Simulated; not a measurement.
Starting structure, 1 NF3 a cell, tilted, over a bridge H-H site (Si$_{3}$N$_{4}$, P6_3/m (No. 176), (1 0 0) face):

```yaml
crystal:
  lattice:
    - [5.82274, 0.00000, 0.00000]
    - [0.00000, 7.61868, 0.00000]
    - [0.00000, 0.00000, 29.96070]
  atoms:
    - { symbol: Si, position: [0.12554, 0.47095, 0.34433] }
    - { symbol: Si, position: [0.62554, 0.47095, 0.34433] }
    - { symbol: N, position: [0.37555, 0.00000, 0.36038] }
    - { symbol: N, position: [0.87555, 0.00000, 0.36038] }
    - { symbol: N, position: [0.37554, 0.36491, 0.36113] }
    - { symbol: N, position: [0.87554, 0.36491, 0.36113] }
    - { symbol: N, position: [0.12554, 0.67991, 0.36771] }
    - { symbol: N, position: [0.62554, 0.67991, 0.36771] }
    - { symbol: Si, position: [0.37554, 0.79014, 0.38266] }
    - { symbol: Si, position: [0.87554, 0.79014, 0.38266] }
    - { symbol: Si, position: [0.37554, 0.18080, 0.39545] }
    - { symbol: Si, position: [0.87554, 0.18080, 0.39545] }
    - { symbol: N, position: [0.12554, 0.18500, 0.42721] }
    - { symbol: N, position: [0.62554, 0.18500, 0.42721] }
    - { symbol: N, position: [0.37139, 0.81016, 0.44049] }
    - { symbol: N, position: [0.87139, 0.81016, 0.44049] }
    - { symbol: Si, position: [0.12190, 0.81850, 0.47235] }
    - { symbol: Si, position: [0.62190, 0.81850, 0.47235] }
    - { symbol: Si, position: [0.12480, 0.21226, 0.48503] }
    - { symbol: Si, position: [0.62480, 0.21226, 0.48503] }
    - { symbol: N, position: [0.37474, 0.32246, 0.50080] }
    - { symbol: N, position: [0.87474, 0.32246, 0.50080] }
    - { symbol: N, position: [0.12276, 0.63750, 0.50805] }
    - { symbol: N, position: [0.62276, 0.63750, 0.50805] }
    - { symbol: N, position: [0.12531, 0.00214, 0.50560] }
    - { symbol: N, position: [0.62531, 0.00214, 0.50560] }
    - { symbol: Si, position: [0.37319, 0.53186, 0.52361] }
    - { symbol: Si, position: [0.87319, 0.53186, 0.52361] }
    - { symbol: O, position: [0.11177, 0.48288, 0.28899] }
    - { symbol: O, position: [0.61177, 0.48288, 0.28899] }
    - { symbol: H, position: [0.26207, 0.49440, 0.27476] }
    - { symbol: H, position: [0.76207, 0.49440, 0.27476] }
    - { symbol: H, position: [0.47978, 0.01510, 0.33337] }
    - { symbol: H, position: [0.97978, 0.01510, 0.33337] }
    - { symbol: H, position: [0.09547, 0.98344, 0.53863] }
    - { symbol: H, position: [0.59547, 0.98344, 0.53863] }
    - { symbol: O, position: [0.38597, 0.51831, 0.57909] }
    - { symbol: O, position: [0.88597, 0.51831, 0.57909] }
    - { symbol: H, position: [0.23510, 0.50688, 0.59310] }
    - { symbol: H, position: [0.73510, 0.50688, 0.59310] }
    - { symbol: F, position: [0.05795, 0.24578, 0.68549] }
    - { symbol: N, position: [0.97935, 0.40572, 0.69752] }
    - { symbol: F, position: [0.13484, 0.47344, 0.72619] }
    - { symbol: F, position: [0.98510, 0.50688, 0.66052] }
```

These are results of an electronic-structure code, DFT PBE+D3(BJ), scalar-relativistic, plane waves, PAW, not measurements. Settings: cutoff 420 eV, Γ-centred mesh 3×2×1 on the computed 44-atom cell, Gaussian smearing of 0.05 eV; no spin polarisation. A dipole correction removes the field between periodic images along c.

Atoms 1, 2, 3, 4, 5, 6, 7, 8, 9, 10, 11, 12, 13, 14 (counted from 1) are held. The cell is fixed. Force threshold 0.04 eV/Å.

Q: Where does it end?

A: The energy falls by 0.349 eV in 20 steps, to:

```xyz
44
Lattice="5.8227 0.0000 0.0000 0.0000 7.6187 0.0000 0.0000 0.0000 29.9607" Properties=species:S:1:pos:R:3 pbc="T T T"
Si    0.7310    3.5880   10.3163
Si    3.6424    3.5880   10.3163
N     2.1867    0.0000   10.7972
N     5.0981    0.0000   10.7972
N     2.1867    2.7802   10.8196
N     5.0981    2.7802   10.8196
N     0.7310    5.1800   11.0168
N     3.6424    5.1800   11.0168
Si    2.1867    6.0198   11.4647
Si    5.0981    6.0198   11.4647
Si    2.1867    1.3775   11.8481
Si    5.0981    1.3775   11.8481
N     0.7310    1.4095   12.7994
N     3.6424    1.4095   12.7994
N     2.1544    6.1692   13.1981
N     5.0662    6.1690   13.1981
Si    0.7028    6.2260   14.1530
Si    3.6142    6.2264   14.1522
Si    0.7227    1.6049   14.5334
Si    3.6341    1.6050   14.5335
N     2.1778    2.4421   15.0071
N     5.0894    2.4423   15.0057
N     0.7059    4.8415   15.2150
N     3.6172    4.8414   15.2126
N     0.7276    0.0039   15.1567
N     3.6390    0.0040   15.1564
Si    2.1650    4.0397   15.6854
Si    5.0755    4.0391   15.6853
O     0.6497    3.6800    8.6588
O     3.5611    3.6801    8.6588
H     1.5243    3.7654    8.2309
H     4.4357    3.7655    8.2309
H     2.8062    0.1138    9.9966
H     5.7177    0.1138    9.9967
H     0.3719    7.4895   16.0991
H     3.2832    7.4893   16.0987
O     2.2445    3.9439   17.3468
O     5.1452    3.9400   17.3462
H     1.3719    3.8457   17.7749
H     4.2649    3.8598   17.7639
F     1.0887    2.1614   19.8318
N     0.6153    2.8224   20.9733
F     1.8044    3.0755   21.6687
F     0.3084    4.0878   20.4631
```

The end is the local minimum or symmetric point that this start leads to. The slab is only 5.4 Å thick, so the energy isn't converged with thickness.

Cost: 1 run of about 28 core-minutes, on Intel Xeon Platinum 8259CL (Skylake/Cascade Lake) (shared hosts).